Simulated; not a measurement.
Crystal: CdF2.

```xyz
3
Lattice="0.0000 2.6940 2.6940 2.6940 0.0000 2.6940 2.6940 2.6940 0.0000" Properties=species:S:1:pos:R:3 pbc="T T T"
Cd    0.0000    0.0000    0.0000
F     4.0410    4.0410    4.0410
F     1.3470    1.3470    1.3470
```

Base run:

* Program: an electronic-structure code
* Functional: LDA
* Potentials or basis: all-electron LAPW, scalar-relativistic
* Cutoff: 292 eV (chosen from the basis error)
* Basis error allowed: 0.002 eV/atom
* k mesh: 9 × 9 × 9
* Occupations: fermi-dirac, width 0.05 eV
* Spin: no spin polarisation

Its results: band gap on the k mesh 2.82 eV, indirect (least direct gap 3.27 eV); pressure -5.7 GPa.

**Question.** After a change of settings the same cell gave: band gap on the k mesh 3.83 eV, indirect (least direct gap 4.31 eV); pressure 0.0 GPa. Which change was it?
A. functional from LDA to PBE
B. functional from LDA to r2SCAN
C. functional from LDA to PBEsol

**Answer.** B.

r2SCAN gives the wider gap, since meta-GGAs in the generalised Kohn-Sham scheme recover part of the derivative discontinuity.

Wall-clock times with 3 atoms in the input: LDA band structure, 8.1 s; PBEsol band structure, 8.6 s; r2SCAN band structure, 9.6 s; PBE band structure, 9.7 s. They ran on 2 threads of Arm Neoverse V2. The times give a sense of scale, and aren't a controlled comparison. The hosts were shared, and the program was a development build.
